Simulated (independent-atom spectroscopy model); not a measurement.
## BaAu₅: ion backscattering

Material: BaAu₅, density 14.648 g/cm³ (from a cell in the Crystallography Open Database). Simulated ion backscattering from a thin film (Rutherford cross sections with L'Ecuyer screening, mean atomic weights, no energy loss or resonances); ideal resolution, and atoms about as light as the ion give no peak.

Conditions: 2 MeV ⁷Li ions, scattering angle 120°.

```csv
energy (keV),assignment,relative intensity,kinematic factor,cross section (b/sr)
1716,Ba,10.1,0.8578,15.9
1797,Au,100.0,0.8986,31.5
```

Question: How do the shares of the listed intensity compare with the atomic fractions?

Answer: Au: 90.8 % of the intensity, 83.3 % of the atoms; Ba: 9.2 % of the intensity, 16.7 % of the atoms. The Rutherford cross section grows roughly as Z².
